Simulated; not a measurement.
Here is an input file for BiIO, space group P4/nmm. Write the same calculation for the Python package.

```yaml
crystal:
  lattice:
    - [3.985, 0.0, 0.0]
    - [0.0, 3.985, 0.0]
    - [0.0, 0.0, 9.129]
  atoms:
    - { symbol: Bi, position: [0.0, 0.5, 0.132] }
    - { symbol: Bi, position: [0.5, 0.0, 0.868] }
    - { symbol: I, position: [0.0, 0.5, 0.668] }
    - { symbol: I, position: [0.5, 0.0, 0.332] }
    - { symbol: O, position: [0.0, 0.0, 0.0] }
    - { symbol: O, position: [0.5, 0.5, 0.0] }
basis:
  ecutwfc: 750.0
kpoints:
  mp_grid: { grid: [4, 4, 2], shift: [0.0, 0.0, 0.0] }
hamiltonian:
  xc: r2scan
  pseudopotentials: { kind: paw }
scf:
  algorithm: density_mixing
  occupations: { method: fixed }
output:
  eigenvalues: true
```

Launched from the shell:
```console
$ dft run input.yaml --threads 1 --pin off --max-ram 3072MiB --backend cpu --events-out ev --progress --plain --runs-dir out
Engine: dft, x86_64-unknown-linux-gnu
Pseudopotentials: kind: paw
Pseudopotential: Bi, paw, valence charge 15, recommended cutoff 500 eV (meta_gga), Bi.paw
Pseudopotential: I, paw, valence charge 17, recommended cutoff 500 eV (meta_gga), I.paw
Pseudopotential: O, paw, valence charge 6, recommended cutoff 500 eV (meta_gga), O.paw
Functional definition: r2SCAN
  parameter k0 = 0.174
  parameter k1 = 0.065
  parameter a1 = 4.9479
  exchange = r2scan_x(k0 = k0, k1 = k1, a1 = a1)
  correlation = r2scan_c
Crystal: 6 atoms, lattice volume = 144.971 Å³
Basis set: ecut = 750 eV, 6729 PW (Γ), exchange–correlation on 144×144×360 points (64 copies of the dense FFT grid, shifted against one another)
Bands: 46, of which v1, the nominal top of the filled ones, is band 38 counted from 1 (37 counted from 0)
Symmetry: 16 space group operations
Space group: P4/nmm (ITA 129), of the structure as read, at distance tolerance 5.3e-5 Å
k-points: 12 of 32
Non-local potential: Bi, projectors of the file, l = 0: 2, l = 1: 2, l = 2: 2, l = 3: 2
Non-local potential: I, projectors of the file, l = 0: 2, l = 1: 2, l = 2: 2, l = 3: 2
Non-local potential: O, projectors of the file, l = 0: 2, l = 1: 2, l = 2: 1
PAW form: soft (Blöchl's): semilocal exchange-correlation on the pseudo side does not see the compensation charge
PAW frozen core: Bi, regenerated for the run's functional (the file was generated under x = pbe(κ = 0.804, μ = 0.2195149727645171), c = pbe(β = 0.06672455060314922))
PAW frozen core: I, regenerated for the run's functional (the file was generated under x = pbe(κ = 0.804, μ = 0.2195149727645171), c = pbe(β = 0.06672455060314922))
PAW frozen core: O, regenerated for the run's functional (the file was generated under x = pbe(κ = 0.804, μ = 0.2195149727645171), c = pbe(β = 0.06672455060314922))
PAW one-centre angular grid: Bi, 590 points (default); XC on 160 Gauss nodes
PAW one-centre angular grid: I, 590 points (default); XC on 160 Gauss nodes
PAW one-centre angular grid: O, 302 points (default); XC on 160 Gauss nodes
Initial density: superposition of atomic densities (neutral atoms: chi_scale 0, normalization atom), corrected by the library's trained network
Initial wavefunctions: pseudopotential atomic-orbital guess
Functional: x = r2scan, c = r2scan; τ floored in thin density (d = 2e-4 eV/Å³)
SCF iter   1: F=—  HF=-41016.276767 eV  |F-HF|=—  |Δ(HF+E_count)|=         —  Δρ=6.06e-3  dr2=5.97e-2  dr2_τ=1.12e-1  ethr=1.77e-3  ⟨swp⟩=5.1  Hψ=2001  notcnv=0  defer=68
preconditioner: auto → Resta (q_TF=auto, 2.450 Å⁻¹)  ε∞=2.7  [insulator: Δε(μ)=1.975 eV  Ē_g=17.704 eV  n_scr=38 (ndim 8)  ℏωp=23.1 eV  f_vac=0.050  ε∞_Penn≈2.7]
SCF iter   2: F=—  HF=-41016.348109 eV  |F-HF|=—  |Δ(HF+E_count)|=   7.13e-2  Δρ=3.39e-3  dr2=9.76e-3  dr2_τ=1.31e-3  ethr=7.85e-5  ⟨swp⟩=2.5  Hψ=898  notcnv=0  defer=72
SCF iter   3: F=—  HF=-41016.349241 eV  |F-HF|=—  |Δ(HF+E_count)|=   1.13e-3  Δρ=1.13e-3  dr2=2.03e-3  dr2_τ=1.96e-4  ethr=1.28e-5  ⟨swp⟩=3.2  Hψ=1007  notcnv=0  defer=48
automatic band count: iteration 3 solves 44 bands in place of 46: the levels show a gap, and the empty bands left out lie too high to hold charge; the band table lists the bands solved (type scf.n_extra_bands for more)
SCF iter   4: F=—  HF=-41016.349387 eV  |F-HF|=—  |Δ(HF+E_count)|=   1.46e-4  Δρ=5.42e-4  dr2=5.28e-4  dr2_τ=3.56e-5  ethr=2.67e-6  ⟨swp⟩=2.0  Hψ=764  notcnv=0  defer=48
SCF iter   5: F=—  HF=-41016.349334 eV  |F-HF|=—  |Δ(HF+E_count)|=   5.34e-5  Δρ=1.15e-4  dr2=1.11e-5  dr2_τ=9.19e-7  ethr=6.95e-7  ⟨swp⟩=2.1  Hψ=643  notcnv=0  defer=48
SCF iter   6: F=—  HF=-41016.349479 eV  |F-HF|=—  |Δ(HF+E_count)|=   1.46e-4  Δρ=4.29e-5  dr2=2.14e-6  dr2_τ=1.39e-7  ethr=1.46e-8  ⟨swp⟩=2.1  Hψ=824  notcnv=0  defer=47
SCF iter   7: F=—  HF=-41016.349480 eV  |F-HF|=—  |Δ(HF+E_count)|=   9.93e-7  Δρ=7.95e-6  dr2=1.10e-7  dr2_τ=6.02e-9  ethr=2.81e-9  ⟨swp⟩=2.0  Hψ=785  notcnv=0  defer=47
SCF iter   8: F=-41016.349480 eV  HF=-41016.349480 eV  |F-HF|=8.15e-10  |Δ(HF+E_count)|=   3.91e-9  Δρ=1.60e-6  dr2=3.06e-9  dr2_τ=2.82e-10  ethr=1.32e-10  ⟨swp⟩=7.9  Hψ=1754  notcnv=0
SCF 1 converged in 8 iterations: F = -41016.349480 eV  dr2 = 3.06e-9
  greatest PAW one-centre occupation: 0.999 electrons in one spin orbital (limit 2), on the I atom at site 3 (counted from 0), in its partial waves of l = 2
SCF converged after 8 iterations
Free energy (F): -41016.349480 eV
Harris-Foulkes:  -41016.349480 eV  (|F-HF|=8.15e-10)
Internal energy: -41016.349480 eV  (E = F + TS)
E sigma→0 (E₀):  -41016.349480 eV
Fermi energy:    8.308144 eV
--- Per-component energies (eV) ---
  E_band       = -942.706425
  E_kinetic    = 1331.587159
  E_local      = -7960.049405  (includes V_loc(G=0)·N_el)
  E_nonlocal   = 1044.933464
  E_hartree    = 3458.435178
  E_xc         = -673.822091
  E_vxc        = -806.661901  (∫ρ·V_xc dr)
  E_paw        = -31373.734352  (= ΣΔE_a)
  E_vpaw       = -1519.916877  (= ΣTr[D̂ρ^β])
  E_aug_tail   = 0.000369  (compensation charges beyond the density's cutoff)
  E_vtau       = 50.529995  (kinetic-family band-sum trace: ∫τ·v_τ [+ j·A + Jᵃ·Aᵃ] dr)
  E_ewald      = -6845.533120
  E_core_change = 1.833319  (= ΣΔE_core)
  E_smearing   = -0.000000  (= −TS)
  E_closure    = 0.000000  (closes the sum)
  Σ components = -41016.349480   (vs F -41016.349480, Δ=0.00e0)
--- Band table (eV; the first three rows and the last of 12) ---
  k-point 0: bands = ["-36.1330", "-36.1328", "-36.1323", "-36.1322", "-36.1279", "-36.1279", "-36.1274", "-36.1274", "-36.1252", "-36.1251", "-15.2486", "-15.0249", "-15.0249", "-15.0195", "-14.9930", "-14.9893", "-14.9649", "-14.9548", "-14.9548", "-14.9328", "-11.8192", "-9.5143", "-4.1638", "-4.0609", "-1.3366", "0.4626", "2.8851", "2.8851", "5.7113", "5.7304", "5.7304", "6.5983", "6.6858", "7.5099", "7.7126", "7.7126", "7.7760", "7.7760", "10.2986", "11.4291", "13.0429", "13.0429", "14.5418", "14.5418"]
  k-point 1: bands = ["-36.1330", "-36.1328", "-36.1323", "-36.1322", "-36.1279", "-36.1279", "-36.1274", "-36.1274", "-36.1252", "-36.1251", "-15.2486", "-15.0249", "-15.0249", "-15.0195", "-14.9930", "-14.9893", "-14.9649", "-14.9548", "-14.9548", "-14.9328", "-11.8192", "-9.5143", "-4.3801", "-3.7717", "-1.5020", "0.5800", "2.8870", "2.8870", "5.7112", "5.7264", "5.7264", "6.2567", "6.7033", "7.4535", "7.4535", "8.0744", "8.0878", "8.0878", "10.2573", "10.9125", "12.7951", "12.7951", "14.7678", "14.7678"]
  k-point 2: bands = ["-36.1332", "-36.1330", "-36.1317", "-36.1316", "-36.1280", "-36.1278", "-36.1276", "-36.1274", "-36.1249", "-36.1248", "-15.2285", "-15.0474", "-15.0209", "-15.0177", "-14.9959", "-14.9881", "-14.9832", "-14.9678", "-14.9423", "-14.9364", "-11.4351", "-9.7777", "-3.8006", "-3.7660", "-1.7249", "-0.3517", "3.0848", "3.2659", "4.8197", "5.2719", "5.3589", "5.6942", "6.2859", "7.4741", "7.8237", "7.9558", "7.9633", "8.0473", "11.8764", "12.2268", "12.5040", "12.8582", "13.3930", "14.0298"]
  k-point 11: bands = ["-36.1337", "-36.1337", "-36.1296", "-36.1296", "-36.1283", "-36.1283", "-36.1276", "-36.1276", "-36.1242", "-36.1242", "-15.2227", "-15.2227", "-14.9939", "-14.9939", "-14.9598", "-14.9598", "-14.9483", "-14.9483", "-14.9381", "-14.9381", "-10.2793", "-10.2793", "-2.9425", "-2.9425", "-2.4661", "-2.4661", "3.3279", "3.3279", "4.5738", "4.5738", "5.7112", "5.7112", "6.1563", "6.1563", "6.5121", "6.5121", "7.3211", "7.3211", "11.7560", "11.7560", "12.9851", "12.9851", "13.2901", "13.2901"]
```

`scf_biio.py`:
```python
"""SCF run for BiIO."""

import dft as az
from ase import Atoms
from pymatgen.core import Structure

atoms = Atoms(
    ["Bi", "Bi", "I", "I", "O", "O"],
    scaled_positions=[
        [0.0, 0.5, 0.132],
        [0.5, 0.0, 0.868],
        [0.0, 0.5, 0.668],
        [0.5, 0.0, 0.332],
        [0.0, 0.0, 0.0],
        [0.5, 0.5, 0.0],
    ],
    cell=[
        [3.985, 0.0, 0.0],
        [0.0, 3.985, 0.0],
        [0.0, 0.0, 9.129],
    ],
    pbc=True,
)
structure = az.Crystal.from_ase(atoms)

# settings of the run
calculation = (
    structure.calculation()
    .basis(750)  # cutoff of the orbital basis
    .occupations("fixed")  # whole-number filling, right only where there is a gap
    .pseudopotentials("paw")
    .functional("r2SCAN")
    .scf(algorithm="density_mixing")  # control of the self-consistency loop
    .kpoints(4, 4, 2, center="gamma")  # sampling of the Brillouin zone
    .band_table()  # levels at the mesh points
)
history = []
done = calculation.session().plan().execute(on_event=lambda event: history.append(event["data"]["dr2_ev"]) if event["event"] == "scf_iter" else None)
report = done.report
print("density residual by iteration (eV):", " ".join(f"{value:.1e}" for value in history[:40]))

n_atoms = len(report["lattice"]["sites"])
print("F =", round(report["free_energy_ev"], 4), "eV for", n_atoms, "atoms")
print("E(sigma -> 0) =", round(report["energy_sigma0_ev"], 4), "eV, TS =", round(report["entropy_ts_ev"], 5), "eV")
print("closed by", report["closed_by"], "after", report["n_iterations"], "iterations")

final = Structure(done.lattice.cell_ang, [s.symbol for s in done.lattice.sites], [s.position_frac for s in done.lattice.sites])
# count neighbours out to a fixed multiple of the shortest distance
for index, (site, neighbours) in enumerate(zip(final, final.get_all_neighbors(5.5))):
    first = min(n.nn_distance for n in neighbours)
    shell = [n for n in neighbours if n.nn_distance < 1.15 * first]
    mean = sum(n.nn_distance for n in shell) / len(shell)
    print(f"atom {index} {site.specie.symbol}: {len(shell)} neighbours within 1.15 of the shortest distance, mean {mean:.3f} A")

for term in (az.EnergyTerm.SMEARING, az.EnergyTerm.DISPERSION):
    print(f"F without {term.name.lower()}: {az.free_energy_without(report, term):.5f} eV")

print("band  energy (eV)  occupation, at k =", report["kpoints_frac"][0])
for band, (e, occ) in enumerate(zip(report["eigenvalues_ev"][0], report["occupations"][0]), start=1):
    print(f"{band:4d} {e:12.4f} {occ:9.4f}")

print(len(report["kpoints_frac"]), "irreducible k-points (fractions, weight)")
for k, weight in list(zip(report["kpoints_frac"], report["kweights"]))[:20]:
    print("  {:8.4f} {:8.4f} {:8.4f}".format(*k), f"{weight:10.6f}")
```

```console
$ python scf_biio.py
density residual by iteration (eV): 6.0e-02 9.8e-03 2.0e-03 5.3e-04 1.1e-05 2.1e-06 1.1e-07 3.1e-09
F = -41016.3495 eV for 6 atoms
E(sigma -> 0) = -41016.3495 eV, TS = 0.0 eV
closed by deck_thresholds after 8 iterations
atom 0 Bi: 4 neighbours within 1.15 of the shortest distance, mean 2.329 A
atom 1 Bi: 4 neighbours within 1.15 of the shortest distance, mean 2.329 A
atom 2 I: 8 neighbours within 1.15 of the shortest distance, mean 3.492 A
atom 3 I: 8 neighbours within 1.15 of the shortest distance, mean 3.492 A
atom 4 O: 4 neighbours within 1.15 of the shortest distance, mean 2.329 A
atom 5 O: 4 neighbours within 1.15 of the shortest distance, mean 2.329 A
F without smearing: -41016.34948 eV
F without dispersion: -41016.34948 eV
band  energy (eV)  occupation, at k = [0.0, 0.0, 0.0]
   1     -36.1330    2.0000
   2     -36.1328    2.0000
   3     -36.1323    2.0000
   4     -36.1322    2.0000
   5     -36.1279    2.0000
   6     -36.1279    2.0000
   7     -36.1274    2.0000
   8     -36.1274    2.0000
   9     -36.1252    2.0000
  10     -36.1251    2.0000
  11     -15.2486    2.0000
  12     -15.0249    2.0000
  13     -15.0249    2.0000
  14     -15.0195    2.0000
  15     -14.9930    2.0000
  16     -14.9893    2.0000
  17     -14.9649    2.0000
  18     -14.9548    2.0000
  19     -14.9548    2.0000
  20     -14.9328    2.0000
  21     -11.8192    2.0000
  22      -9.5143    2.0000
  23      -4.1638    2.0000
  24      -4.0609    2.0000
  25      -1.3366    2.0000
  26       0.4626    2.0000
  27       2.8851    2.0000
  28       2.8851    2.0000
  29       5.7113    2.0000
  30       5.7304    2.0000
  31       5.7304    2.0000
  32       6.5983    2.0000
  33       6.6858    2.0000
  34       7.5099    2.0000
  35       7.7126    2.0000
  36       7.7126    2.0000
  37       7.7760    2.0000
  38       7.7760    2.0000
  39      10.2986    0.0000
  40      11.4291    0.0000
  41      13.0429    0.0000
  42      13.0429    0.0000
  43      14.5418    0.0000
  44      14.5418    0.0000
12 irreducible k-points (fractions, weight)
    0.0000   0.0000   0.0000   0.031250
    0.0000   0.0000  -0.5000   0.031250
    0.0000   0.2500   0.0000   0.125000
    0.0000   0.2500  -0.5000   0.125000
    0.0000  -0.5000   0.0000   0.062500
    0.0000  -0.5000  -0.5000   0.062500
    0.2500   0.2500   0.0000   0.125000
    0.2500   0.2500  -0.5000   0.125000
    0.2500  -0.5000   0.0000   0.125000
    0.2500  -0.5000  -0.5000   0.125000
   -0.5000  -0.5000   0.0000   0.031250
   -0.5000  -0.5000  -0.5000   0.031250
```

Caveats:
- These settings explore the input space; cutoff and mesh may be short of convergence.
- The computed bands are complete only to about 5.0 eV above the Fermi level.
- The structure is a deposited one; some such entries were measured under pressure or heat, so a shift against it needn't be the functional's error alone.
- Gaps and levels are Kohn-Sham values on a finite set of k-points, without spin-orbit coupling.
- It ran for 13 s on 1 thread of Intel(R) Xeon(R) Platinum 8375C CPU @ 2.90GHz (Ice Lake) (shared host), peak memory 1 GiB.

(Lines on the test bed's own set-up are left out of the output.)
